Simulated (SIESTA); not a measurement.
BeSe:

```
Se Be
1.0
     0.00000    2.53500    2.53500
     2.53500    0.00000    2.53500
     2.53500    2.53500    0.00000
Se Be
1 1
Direct
  0.75000 0.75000 0.75000
  0.00000 0.00000 0.00000
```

Base run:

* Program: SIESTA 5.4.2
* Functional: PW91
* Potentials or basis: PseudoDojo 0.4 standard (PBE files)
* Basis: DZP (energy shift 0.003 Ry; two zetas on semicore shells)
* Grid cutoff: 800 Ry
* Energy shift: 0.003 Ry
* k mesh: 9 × 9 × 9
* Occupations: fermi-dirac, width 0.05 eV
* Spin: no spin polarisation

Its results: band gap on the k mesh 2.89 eV, indirect (least direct gap 5.11 eV); pressure 4.4 GPa.

Q: The run is repeated on the same cell with these changes: functional from PW91 to RPBE. What comes out?

A: Band gap on the k mesh 2.91 eV, indirect (least direct gap 5.19 eV); pressure 7.2 GPa.

RPBE binds less tightly than PW91, so the same cell stands under more pressure.

Caveats: short orbitals over semicore shells can move pressures by several GPa; the potentials were made for another functional, which shifts forces and pressure; the basis of atomic orbitals isn't converged, which shifts pressures, moduli and gaps.

A k mesh can miss the band edges.

Wall-clock times with 2 atoms in the input: RPBE band structure, 28 s; PW91 band structure, 28 s. They ran on one thread of Arm Neoverse V2. Each time covers all that its run computed. The hosts were shared, so the times are rough.
